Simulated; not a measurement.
RbGeCl3, a database entry at a rescaled volume

```xyz
10
Lattice="7.9566 0.0000 0.0000 0.0000 6.9137 0.0000 -1.6253 0.0000 5.5439" Properties=species:S:1:pos:R:3 pbc="T T T"
Ge    0.8388    1.7284    0.4091
Ge    5.4924    5.1853    5.1347
Cl   -0.0995    1.7284    3.7482
Cl    6.4308    5.1853    1.7957
Cl    2.2671    0.0429    1.0411
Cl    4.0641    3.4997    4.5027
Cl    4.0641    6.8709    4.5027
Cl    2.2671    3.4140    1.0411
Rb    5.0856    1.7284    1.8056
Rb    1.2457    5.1853    3.7382
```

Single point with PBE, no spin polarisation. Cutoff 420 eV, PAW datasets, 4×4×5 Γ-centred k mesh, fermi-dirac filling (width 0.1 eV).

Q: Where is the largest force?

A: The largest is on Ge1 (and as large on other atoms): 0.53 eV/Å, components (-0.51, 0.00, 0.15). It makes 121° with the line to a nearest neighbour, Cl5 at 2.30 Å.

Q: Which orbitals make up the band edges?

A: Within 0.7 eV of the edges, the states project mainly on Cl p (55 %), Ge s (25 %) and Ge p (18 %) below the gap and on Ge p (62 %) and Cl p (21 %) above it.

Q: Metal or insulator? Give the gap.

A: The gap is 3.71 eV, indirect (the least direct gap found is 3.72 eV).

Q: Is the cell too large or too small?

A: The pressure is 2.0 GPa (compression positive), so with the atoms held at these fractions the cell would first expand.

Q: Is it stable against the elements?

A: -1.36 eV an atom against the elements' usual phases (free molecules for gases, crystals otherwise, with no correction for O₂ or N₂), so it is bound against them; other compounds may still compete. Relaxing would lower it.

Origin: a database entry at a rescaled volume.

Run time: the run behind this (10 atoms in its input) took 3.7 min (wall time) on one thread (processor not recorded). The program was a development build.
